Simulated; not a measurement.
Ag2F: enthalpy against pressure

Ag2F, P-3m1, a = 2.996 Å, c = 5.722 Å. The structure is a COD entry; whether it is the stable form wasn't checked. The program: r2SCAN, PAW, 500 eV, Γ-centred 18×18×8 mesh on 3 atoms, Gaussian smearing 0.10 eV; no spin polarisation. Cell and atoms are relaxed at each pressure, and no other structure is tried, so the rows at high pressure may lie past a change of phase. y is the enthalpy over the state at zero pressure; there V0 = 14.826 Å³/atom. The pressures are the targets, met within 0.03 GPa.

| P (GPa) | y (eV/atom) |
| --- | --- |
| -3.0 | -0.2826 |
| 0.0 | 0.0000 |
| 3.0 | 0.2733 |
| 8.0 | 0.7124 |
| 15.0 | ? |
| 30.0 | 2.4866 |
| 60.0 | 4.6598 |

Question: Fit y = c1 P + c2 P² + c3 P³ to the other rows, say what c1 and c2 mean, and predict the missing value.

Answer: Least squares on the rows shown. y = 0.092160 P − 0.00037726 P² + 2.2609×10⁻⁶ P³. Since dH/dP = V, c1 is V0: 0.092160 eV/GPa × 160.2 = 14.764 Å³ against 14.826; c2 = −V0/(2B0) gives B0 = 122 GPa, where a Birch–Murnaghan fit to the volumes of the same runs (not shown) gives 90 GPa: a cubic over this range folds the higher terms into c2. Above P = −c2/(3 c3) = 56 GPa the cubic's slope, the volume, would rise with pressure, so the form fails there. At P = 15.0 the fit asked for gives 1.3051 eV/atom. The run gave 1.3006 eV/atom, so the fit is 0.0045 eV/atom too high, 0.091 % of the span of the series, against an rms of 0.0015 eV/atom on the fitted rows. With a term in P⁴ added, a fit to the same known rows predicts 1.2990 eV/atom, so most of the miss is curvature that the known rows already hold.

The cell has an odd number of electrons and ran without spin polarisation, so a magnetic or disproportionated state may lie lower.

Time and hardware: 7 of the runs behind this (inputs of 3 atoms) took 38 s to 2.2 min of wall time each (median 45 s), on one thread (processor not recorded). For example: r2SCAN cell relaxation, 2.2 min. The program was a development build.
